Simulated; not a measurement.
**All-electron card of CsAu**

```
Cs Au
1.0
     4.25800    0.00000    0.00000
     0.00000    4.25800    0.00000
     0.00000    0.00000    4.25800
Cs Au
1 1
Cartesian
  2.1290 2.1290 2.1290
  0.0000 0.0000 0.0000
```

Atom numbers follow the list: Cs1, Au2.

The cell is a measured one (Crystallography Open Database entry 1517937); the temperature and pressure of the measurement aren't taken into account, and nothing was relaxed.

Spin–orbit coupling is left out, though it moves levels of the heavy atoms by tenths of an eV or more.

All numbers are computed: DFT, PBE, all-electron LAPW, scalar-relativistic; DFT, PBE, PAW with the program's default frozen-core files, scalar-relativistic.

For LAPW: a Γ-centred 10×10×10 k mesh, Fermi–Dirac smearing of 0.05 eV, basis error target 0.5 meV/atom, no spin polarisation. PAW takes a cutoff of 420 eV at this cell. The runs share mesh, smearing and spin set-up. Values come from LAPW unless marked.

```
Pressure at this cell                                                                                                  : 0.98 GPa
Band gap                                                                                                               : 0.97 eV, indirect from R (0.5, 0.5, 0.5) to X (0, 0.5, 0)
Smallest direct gap on the path                                                                                        : 1.58 eV
Löwdin charges (with 0.09 e of the cell spilling out of the atomic basis, so their sizes and signs hang on that basis) : Cs1 0.69, Au2 -0.59 e
Bader charges (from the PAW run)                                                                                       : Cs1 +0.74, Au2 -0.74 e
Volume per atom                                                                                                        : 260.5 bohr³
```

Time and hardware: of two timed runs behind this (inputs of 2 atoms), the shorter took 17 s of wall time and the longer 29 s, on one thread (processor not recorded). The program was a development build.
